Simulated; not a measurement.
Structure optimisation: gold, fcc

The calculation used DFT, r2SCAN, plane waves (500 eV) with PAW, scalar-relativistic. (PAW data from PBE, frozen cores regenerated.)

k-point mesh 13×13×13, Fermi-Dirac smearing 0.1 eV, no spin polarisation. Cell and atoms relax.

Starting structure:

```cif
data_structure
_symmetry_space_group_name_H-M 'P 1'
_symmetry_Int_Tables_number 1
_cell_length_a 2.8838
_cell_length_b 2.8838
_cell_length_c 2.8838
_cell_angle_alpha 60.000
_cell_angle_beta 60.000
_cell_angle_gamma 60.000
_cell_volume 16.96
loop_
_atom_site_label
_atom_site_type_symbol
_atom_site_fract_x
_atom_site_fract_y
_atom_site_fract_z
_atom_site_occupancy
Au1 Au 0.00000 0.00000 0.00000 1
```

**Question.** The pressure at the start is 5.5 GPa. By how much does the volume change?

**Answer.** From 16.96 to 17.52 Å³ per atom, 3.3 %. The final cell has a = 4.123 Å.

**Question.** How much energy does the relaxation gain?

**Answer.** 9.4 meV per atom.

The r2SCAN relaxation behind this needed 26 s (wall time) on one thread (processor not recorded). The program was a development build.
